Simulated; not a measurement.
# Ca₃PN single point

input.yaml

```yaml
crystal:
  lattice:
    - [4.731899, 0.0, 0.0]
    - [0.0, 4.731899, 0.0]
    - [0.0, 0.0, 4.731899]
  atoms:
    - { symbol: Ca, position: [0.0, 0.5, 0.5] }
    - { symbol: Ca, position: [0.5, 0.0, 0.5] }
    - { symbol: Ca, position: [0.5, 0.5, 0.0] }
    - { symbol: "N", position: [0.5, 0.5, 0.5] }
    - { symbol: P, position: [0.0, 0.0, 0.0] }
  symmetry: { tolerance: 0.0003 }
kpoints:
  mp_grid: { grid: [6, 6, 6], shift: [0, 0, 0] }
  band_path:
    path:
      - [0.0, 0.0, 0.0]
      - [0.0, 0.5, 0.0]
      - [0.5, 0.5, 0.0]
      - [0.0, 0.0, 0.0]
      - [0.5, 0.5, 0.5]
      - [0.0, 0.5, 0.0]
      - [0.5, 0.5, 0.5]
      - [0.5, 0.5, 0.0]
    npoints: 8
magnetization:
  spin_polarized: false
scf:
  occupations: { method: cold, width: 0.1255 }
  lower_state_search: "off"
  max_iter: 200
hamiltonian:
  pseudopotentials: { kind: paw }
  xc: r2scan
basis:
  ecutwfc: 500
  fft_grid_basis: typed
output:
  forces: true
  stress: true
  eigenvalues: true
  bader: true
  populations: true
  elf: true
  write_potential: true
  volumetric_format: npy
  dos:
    e_range: [-12, 8]
    de: 0.05
    projected: { site_lists: { Ca: [Ca], "N": ["N"], P: [P] } }
checkpoint:
  read: saved_state
```

The saved state is an earlier solution for the same cell, perhaps on another mesh. 

Parts of the output:

```
Free energy (F): -6615.0853 eV
F+E_penalty+E_count: -6615.0853 eV  (lagrangian_ev)
Harris-Foulkes:  -6615.0853 eV  (|F-HF|=2.32e-8)
Internal energy: -6615.0853 eV  (E = F + TS)
E sigma→0 (E₀):  -6615.0853 eV
Fermi energy:    8.1733 eV
--- Stress (GPa, compression-positive) ---
       -1.3693       0.0000       0.0000
        0.0000      -1.3693       0.0000
        0.0000       0.0000      -1.3693
  P = ⅓ Tr σ = -1.3693 GPa (-13.693 kbar)
--- Bader charges: 5 sites ---
  site symbol  charge [e]  shift [e]
     0     Ca      1.4057     0.0005
     1     Ca      1.4057     0.0005
     2     Ca      1.4057     0.0005
     3      N     -2.0564     0.0014
     4      P     -2.1607     0.0000
```

Origin: a database entry at a rescaled volume.

Cost: the run behind this (5 atoms in its input) took 34 s on one thread (processor not recorded). The program was a development build.
